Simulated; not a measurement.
Set up this calculation, as the native input.

```yaml
Task: single point
Functional: PBE
Potentials_or_basis: all-electron LAPW, scalar-relativistic
Cutoff: 247 eV (chosen from the basis error)
Basis_error_allowed: 0.001 eV/atom
k_mesh: 9 × 9 × 9
Occupations: fermi-dirac, width 0.05 eV
Spin: no spin polarisation
```

The system is AlPt.

```
Pt Al
1.0
     3.09155    0.00000    0.00000
     0.00000    3.09155    0.00000
     0.00000    0.00000    3.09155
Pt Al
1 1
Cartesian
  1.5652 1.6067 1.5169
  -0.0030 -0.0163 0.0119
```

The cell comes from a database or a generator and needn't be the stable form of this composition.

The cell isn't the ideal one: atoms moved at random, drawn with an rms of 0.05 Å.

These files were run (other wordings do the same):

input.yaml

```yaml
crystal:
  lattice:
    - [3.091546, 0.0, 0.0]
    - [0.0, 3.091546, 0.0]
    - [0.0, 0.0, 3.091546]
  atoms:
    - { symbol: Pt, position: [0.506285, 0.519695, 0.490674] }
    - { symbol: Al, position: [-0.000984, -0.005282, 0.003854] }
kpoints:
  mp_grid: { grid: [9, 9, 9] }
scf:
  occupations: { method: fermi_dirac, width: 0.05 }
hamiltonian:
  xc: pbe
  pseudopotentials: { kind: all_electron, lapw: { basis_error: 0.001 } }
output:
  forces: true
  stress: true
  eigenvalues: true
  populations: true
```

Potentials or basis: all-electron LAPW, scalar-relativistic.

The run is started by

```bash
$ dft run input.yaml --threads 1 --pin off --max-ram 3072MiB --backend cpu --events-out ev --progress --plain --runs-dir out
```

It gave:

```yaml
Pressure: 0.3 GPa
Largest_force: 0.346 eV/Å
Band_gap_on_the_k_mesh: none (metal or under the smearing width)
Loewdin_charges: Pt +0.30; Al -0.17 e
```

Caveat: the atomic charges don't sum to the cell's charge.

Run time: 3.1 min on 1 thread of Arm Neoverse V1 (shared host), peak memory 0.89 GiB.
